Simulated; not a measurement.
input.yaml

```yaml
crystal:
  lattice:
    - [5.3718739701, 0.0, 0.0]
    - [0.0, 4.9505855413, 0.0]
    - [-2.4930148831, 0.0, 4.7704465061]
  atoms:
    - { symbol: Ru, position: [0.5, 0.0, 0.0], spin: 1.11 }
    - { symbol: Ru, position: [0.5, 0.5, 0.5], spin: 1.11 }
    - { symbol: F, position: [0.38194326, 0.66719726, 0.12480779] }
    - { symbol: F, position: [0.85194733, 0.64468778, 0.61954609], spin: 0.24 }
    - { symbol: F, position: [0.14805267, 0.14468778, 0.88045391], spin: 0.24 }
    - { symbol: F, position: [0.61805674, 0.16719726, 0.37519221] }
    - { symbol: F, position: [0.38194326, 0.83280274, 0.62480779] }
    - { symbol: F, position: [0.85194733, 0.85531222, 0.11954609], spin: 0.24 }
    - { symbol: F, position: [0.14805267, 0.35531222, 0.38045391], spin: 0.24 }
    - { symbol: F, position: [0.61805674, 0.33280274, 0.87519221] }
basis:
  ecutwfc: 420
kpoints:
  mp_grid: { grid: [6, 6, 6] }
hamiltonian:
  xc: pbe
  dispersion: d3bj
scf:
  occupations: { method: gaussian, width: 0.02 }
output:
  forces: true
  stress: true
  eigenvalues: true
  populations: true
  write_density: true
  write_potential: true
  elf: true
  volumetric_format: npy
magnetization:
  spin_polarized: true
relax:
  adjacent_minimum: "off"
  f_tol: 0.02
  max_steps: 70
  cell: { stress_tol: 0.1 }
```

Command:
```bash
dft run input.yaml --threads 2 --pin off --max-ram 5120MiB --backend cpu --events-out ev --progress --plain --runs-dir out
```

The calculation used an electronic-structure code, DFT PBE+D3(BJ), scalar-relativistic, plane waves, PAW.

Abridged output (final results; tables in files aren't shown):

```
SCF 13 converged in 7 iterations: F = -18219.768255 eV  dr2 = 2.71e-10
WARN: an SCF from ferrimagnetic starting moments (-1.44, 1.44, 0.00, 0.24, 0.24, 0.00, 0.00, 0.24, 0.24, 0.00 Bohr magnetons, atom by atom) was not made, by what the run has read of turns of its moments that order reads lower: the deck asks for what bars it, or types moments that do (magnetization.spin_polarized, in the input reference, names some of the keys), or the run goes by scf.lower_state_search: light, the default, which as a rule tries one only behind a close that has lost an order of both signs, or on which an open d or half-filled 4f shell of a PAW file has lost a moment that was set nearer to Hund's than to what is left; or, under a Hubbard U, one that names an f shell that the i ...
SCF converged after 7 iterations
Magnetization: 4.0000 μB (46.0000 up, 42.0000 down)
Absolute magnetization: 4.1396 μB (∫|ρ↑−ρ↓|, with the PAW one-centre terms)
Spin contamination: 0.0084 ħ² per cell (⟨S²⟩ above its minimum at these occupations)
Per-site moments (μB) at R_I (Å): [(1.01359527, 0.76084388), (1.01359527, 0.76084388), (0.01906556, 0.82650791), (0.22172922, 0.76084388), (0.22172922, 0.76084388), (0.01906556, 0.82650791), (0.01906556, 0.82650791), (0.22172922, 0.76084388), (0.22172922, 0.76084388), (0.01906556, 0.82650791)]
Free energy (F): -18219.768255 eV
Harris-Foulkes:  -18219.768255 eV  (|F-HF|=2.33e-10)
Internal energy: -18219.768255 eV  (E = F + TS)
E sigma→0 (E₀):  -18219.768255 eV
Fermi energy:    4.494582 eV
--- Per-component energies (eV) ---
  E_band       = -1052.925564
  E_kinetic    = 2653.226523
  E_local      = -10184.082501  (includes V_loc(G=0)·N_el)
  E_nonlocal   = 1276.978137
  E_hartree    = 3723.481876
  E_xc         = -1006.613096
  E_vxc        = -1279.272654  (∫ρ·V_xc dr)
  E_paw        = -8522.721392  (= ΣΔE_a)
  E_vpaw       = -966.755402  (= ΣTr[D̂ρ^β])
  E_aug_tail   = 0.016098  (compensation charges beyond the density's cutoff)
  E_ewald      = -6159.138724
  E_disp       = -0.915176  (pairwise vdW)
  E_smearing   =  0.000000  (= −TS)
--- Forces (eV/Å), atoms counted from 1 ---
  atom   1  Ru     0.00000000     0.00000000     0.00000000
  atom   2  Ru     0.00000000     0.00000000     0.00000000
  atom   3  F     -0.00025280     0.00015433    -0.00059413
  atom   4  F      0.00089328     0.00052404     0.00018721
  atom   5  F     -0.00089328     0.00052404    -0.00018721
  atom   6  F      0.00025280     0.00015433     0.00059413
  atom   7  F     -0.00025280    -0.00015433    -0.00059413
  atom   8  F      0.00089328    -0.00052404     0.00018721
  atom   9  F     -0.00089328    -0.00052404    -0.00018721
  atom  10  F      0.00025280    -0.00015433     0.00059413
--- Stress (GPa, compression-positive) ---
        0.067531       0.000000       0.015854
        0.000000      -0.001879       0.000000
        0.015854       0.000000      -0.011502
  P = ⅓ Tr σ = 0.0181 GPa (0.181 kbar)
--- Band table (eV; the first three rows and the last of 160) ---
  k-point 0 ↑: bands = ["-70.2700", "-70.2682", "-40.7970", "-40.7939", "-40.0329", "-40.0281", "-39.9963", "-39.9874", "-19.6827", "-19.3990", "-19.0589", "-19.0557", "-18.6936", "-18.5431", "-18.0680", "-18.0329", "-3.7528", "-3.4466", "-2.5677", "-2.2959", "-2.2642", "-1.9643", "-1.8476", "-1.6206", "-1.4794", "-0.7638", "-0.7373", "-0.5751", "-0.3729", "0.0684", "0.1838", "0.2233", "0.5230", "0.5630", "0.6098", "0.6108", "0.8363", "0.9176", "1.0990", "1.2142", "2.5695", "3.1743", "3.3314", "3.5428", "3.8115", "3.8908", "5.0480", "6.7033", "7.2512", "7.9869", "10.1817", "15.2731", "15.5328", "15.7076", "16.4300", "16.5983"]
  k-point 1 ↑: bands = ["-70.2698", "-70.2683", "-40.7968", "-40.7941", "-40.0308", "-40.0258", "-39.9983", "-39.9899", "-19.6432", "-19.3792", "-19.0967", "-19.0816", "-18.6836", "-18.5539", "-18.0662", "-18.0359", "-3.6459", "-3.3546", "-2.4547", "-2.3051", "-2.2386", "-1.9513", "-1.8403", "-1.7832", "-1.5881", "-1.0680", "-0.7722", "-0.4360", "-0.2389", "-0.1345", "0.2240", "0.2484", "0.4945", "0.5489", "0.5992", "0.6283", "0.7844", "0.9288", "1.0600", "1.1512", "2.7567", "3.3176", "3.4082", "3.5607", "3.7785", "3.8748", "5.0765", "6.7857", "7.0553", "7.8941", "10.4372", "14.7623", "15.5557", "15.7614", "15.8310", "16.6950"]
  k-point 2 ↑: bands = ["-70.2695", "-70.2687", "-40.7962", "-40.7946", "-40.0252", "-40.0205", "-40.0030", "-39.9963", "-19.5350", "-19.3328", "-19.1996", "-19.1417", "-18.6567", "-18.5825", "-18.0608", "-18.0433", "-3.3403", "-3.1084", "-2.4556", "-2.3890", "-2.1091", "-2.0033", "-1.8463", "-1.7704", "-1.7604", "-1.3632", "-1.0757", "-0.7520", "-0.1041", "-0.0692", "0.2734", "0.3017", "0.5092", "0.5138", "0.5310", "0.7209", "0.7211", "0.8841", "1.0014", "1.0269", "3.1295", "3.5227", "3.5958", "3.6003", "3.6778", "3.8162", "5.2913", "6.5172", "7.0176", "7.6473", "11.1754", "13.5518", "15.4061", "15.5052", "16.3161", "16.9646"]
  k-point 79 ↓: bands = ["-69.1346", "-69.1346", "-39.2663", "-39.2663", "-39.0219", "-39.0219", "-38.9772", "-38.9772", "-19.4055", "-19.4055", "-19.1075", "-19.1075", "-18.1923", "-18.1923", "-17.6769", "-17.6769", "-3.5151", "-3.5151", "-1.9885", "-1.9885", "-1.5564", "-1.5564", "-1.2913", "-1.2913", "-0.6612", "-0.6612", "-0.6539", "-0.6539", "-0.1499", "-0.1499", "0.4790", "0.4790", "0.5709", "0.5709", "1.1568", "1.1568", "1.1710", "1.1710", "1.3932", "1.3932", "3.8869", "3.8869", "4.9129", "4.9129", "5.2223", "5.2223", "6.1687", "6.1687", "8.2919", "8.2919", "14.0120", "14.0120", "14.2896", "14.2896", "15.9670", "15.9670"]
--- Relaxed structure (9 steps of the walk, 8 accepted, 4 SCFs on fresh bases) ---
  F+E_penalty+E_count = -18219.76825516 eV   max|allowed force component| = 8.933e-4 eV/Å   (the final SCF, on the basis selected at the relaxed cell)
  cell:  # Å, volume = 136.0993 Å³
    - [5.61337616, 0.0, 0.06996752]
    - [0.0, 5.04038437, 0.0]
    - [-2.54295876, 0.0, 4.77855980]
  atoms:
    - { symbol: Ru, position: [0.5, 0.0, 0.0] }
    - { symbol: Ru, position: [0.5, 0.5, 0.5] }
    - { symbol: F, position: [0.39044264, 0.66959000, 0.12721992] }
    - { symbol: F, position: [0.84154089, 0.63371063, 0.62317906] }
    - { symbol: F, position: [0.15845910, 0.13371063, 0.87682093] }
    - { symbol: F, position: [0.60955735, 0.16959000, 0.37278007] }
    - { symbol: F, position: [0.39044264, 0.83040999, 0.62721992] }
    - { symbol: F, position: [0.84154089, 0.86628936, 0.12317906] }
    - { symbol: F, position: [0.15845910, 0.36628936, 0.37682093] }
    - { symbol: F, position: [0.60955735, 0.33040999, 0.87278007] }
--- Löwdin populations: 10 sites ---
  site symbol q [e]    m [muB]
     0     Ru     14.3354     1.3962
     1     Ru     14.3354     1.3962
     2      F      7.3981     0.0264
     3      F      7.3500     0.2592
     4      F      7.3500     0.2592
     5      F      7.3981     0.0264
     6      F      7.3981     0.0264
     7      F      7.3500     0.2592
     8      F      7.3500     0.2592
     9      F      7.3981     0.0264
  spilling = 0.003827 (of n_electrons = 88.000000)
```

The relaxation met its thresholds.

Time: 10 min on 2 threads of Arm Neoverse V1 (shared host), peak memory 1 GiB.

The state reached may not be the lowest one. The program reads another magnetic order as possibly lower.